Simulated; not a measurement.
**Relaxation of HfH2**

Computed with an electronic-structure code, DFT PBE, scalar-relativistic, plane waves, PAW. Run with 420 eV cutoff, 10×10×8 k-mesh, Gaussian smearing of 0.10 eV, no spin polarisation.

What was changed: uniaxial strain along c, with a, b and atoms relaxed: +3.0 %.

Spin–orbit coupling is left out, which can shift energies with elements as heavy as these.

Command:

```bash
dft run input.yaml --threads 1 --pin off --max-ram 1331MiB --backend cpu --events-out ev --progress --plain --runs-dir out
```

Input:

```yaml
crystal:
  lattice:
    - [3.4650276689, 0.0, 0.0]
    - [0.0, 3.4650276689, 0.0]
    - [0.0, 0.0, 4.437687662]
  atoms:
    - { symbol: Hf, position: [0.0, 0.0, 0.0] }
    - { symbol: Hf, position: [0.5, 0.5, 0.5] }
    - { symbol: H, position: [0.0, 0.5, 0.25] }
    - { symbol: H, position: [0.5, 0.0, 0.25] }
    - { symbol: H, position: [0.5, 0.0, 0.75] }
    - { symbol: H, position: [0.0, 0.5, 0.75] }
basis:
  ecutwfc: 420
kpoints:
  mp_grid: { grid: [10, 10, 8] }
hamiltonian:
  xc: pbe
scf:
  occupations: { method: gaussian, width: 0.1 }
output:
  forces: true
  stress: true
  eigenvalues: true
relax:
  adjacent_minimum: "off"
  f_tol: 0.008
  max_steps: 40
  cell: { stress_tol: 0.015, fix: [c, angles] }
```

F is the free energy. Steps run on the plane waves of an earlier cell, but the last one, and at times one on the way, on a freshly chosen basis, so a repeated geometry can differ a little in energy. The held parts of the cell keep their stress, so P needn't end at zero.

Steps:

| step | F − F(1) (eV) | largest force component (eV/Å) | V (Å³/atom) | P (GPa) |
| --- | --- | --- | --- | --- |
| 1 | 0.0000 | 0.000 | 8.880 | -1.69 |
| 2 | 0.0002 | 0.000 | 8.751 | 0.49 |
| 3 | -0.0012 | 0.000 | 8.831 | -0.88 |
| 4 | -0.0008 | 0.000 | 8.831 | -0.88 |
| 5 | -0.0008 | 0.000 | 8.830 | -0.87 |
| 6 | -0.0008 | 0.000 | 8.830 | -0.87 |

Relaxed structure:

```cif
data_structure
_symmetry_space_group_name_H-M 'P 1'
_symmetry_Int_Tables_number 1
_cell_length_a 3.4552
_cell_length_b 3.4552
_cell_length_c 4.4377
_cell_angle_alpha 90.000
_cell_angle_beta 90.000
_cell_angle_gamma 90.000
_cell_volume 52.98
loop_
_atom_site_label
_atom_site_type_symbol
_atom_site_fract_x
_atom_site_fract_y
_atom_site_fract_z
_atom_site_occupancy
Hf1 Hf 0.00000 0.00000 0.00000 1
Hf2 Hf 0.50000 0.50000 0.50000 1
H1 H 0.00000 0.50000 0.25000 1
H2 H 0.50000 0.00000 0.25000 1
H3 H 0.50000 0.00000 0.75000 1
H4 H 0.00000 0.50000 0.75000 1
```

It takes space group I4/mmm (No. 139, tetragonal). Conventional cell: a = 3.455 Å, b = 3.455 Å, c = 4.438 Å, α = 90.00°, β = 90.00°, γ = 90.00°. Hf (site symmetry 4/mmm) has 8 H at 2.05 Å as nearest neighbours. H (site symmetry -4m2) has 4 Hf at 2.05 Å and 2 H at 2.22 Å as nearest neighbours.

The run converged. The run took of the order of 60 core-seconds.